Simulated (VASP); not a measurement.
Write an ASE script for VASP 6.6.1 that does the following.

* Task: single point
* Functional: PBE
* Potentials or basis: VASP PAW PBE potentials, release 64 (V_sv, H)
* Cutoff: 520 eV
* k mesh: 11 × 11 × 11
* Occupations: gaussian, width 0.02 eV
* Spin: collinear spin, ferromagnetic start
* Starting moments: [2.0, 0.0, 0.0] μB
* Further INCAR settings: ALGO = Fast; EDIFF = 1.00e-06

The structure of VH2 lies in VH2.cif:

```cif
data_VH2
_cell_length_a 3.02005306
_cell_length_b 3.02005306
_cell_length_c 3.02005306
_cell_angle_alpha 60.00000000
_cell_angle_beta 60.00000000
_cell_angle_gamma 60.00000000
_space_group_name_H-M_alt 'P1'
_space_group_name_Hall 'P 1'
_space_group_IT_number 1
loop_
_space_group_symop_operation_xyz
'x,y,z'
loop_
_atom_site_label
_atom_site_type_symbol
_atom_site_symmetry_multiplicity
_atom_site_Wyckoff_symbol
_atom_site_fract_x
_atom_site_fract_y
_atom_site_fract_z
_atom_site_occupancy
V1 V 1 a 0.0000000000 0.0000000000 0.0000000000 1
H1 H 1 a 0.7500000000 0.7500000000 0.7500000000 1
H2 H 1 a 0.2500000000 0.2500000000 0.2500000000 1
```

One way to write it, as run:

run.py

```python
from ase.calculators.vasp import Vasp
from ase.dft.bandgap import bandgap
from ase.io import read

atoms = read('VH2.cif')
atoms.set_initial_magnetic_moments([2.0, 0.0, 0.0])
calc = Vasp(
    directory='calc',
    xc='pbe',
    pp='PBE',
    setups='materialsproject',
    prec='Accurate',
    encut=520,
    ediff=1e-06,
    ismear=0,
    sigma=0.02,
    lreal=False,
    lasph=True,
    nelm=120,
    algo='Fast',
    isif=2,
    lwave=False,
    lcharg=True,
    ispin=2,
    lorbit=11,
    lmaxmix=4,
    lelf=True,
    lvhar=True,
    kpts=[11, 11, 11],
    gamma=True,
)
atoms.calc = calc

print('energy (eV):', atoms.get_potential_energy())
print('free energy (eV):', atoms.get_potential_energy(force_consistent=True))
print('forces (eV/A):')
print(atoms.get_forces())
print('stress (eV/A^3, Voigt):', atoms.get_stress())
print('Fermi level (eV):', calc.get_fermi_level())
print('moment (muB):', atoms.get_magnetic_moment())
print('site moments (muB):', atoms.get_magnetic_moments())
gap, top, bottom = bandgap(calc)
print('band gap (eV):', gap, 'from (spin, k, band)', top, 'to', bottom)
```

Potentials or basis: VASP PAW PBE potentials, release 64 (V_sv, H).

Run with:

```bash
$ python run.py
```

Results of the run:

```yaml
Pressure: -6.8 GPa
Band_gap_on_the_k_mesh: none (metal or under the smearing width)
Net_moment: 0.11 μB per cell
Site_moments: V +0.10; H -0.00 μB
Valence_electrons_inside_the_program's_atomic_spheres: V 11.57; H 0.60
```

It took 13 s on 1 thread of Intel(R) Xeon(R) 6975P-C (Granite Rapids), with other jobs on the host, peak memory 0.15 GiB.
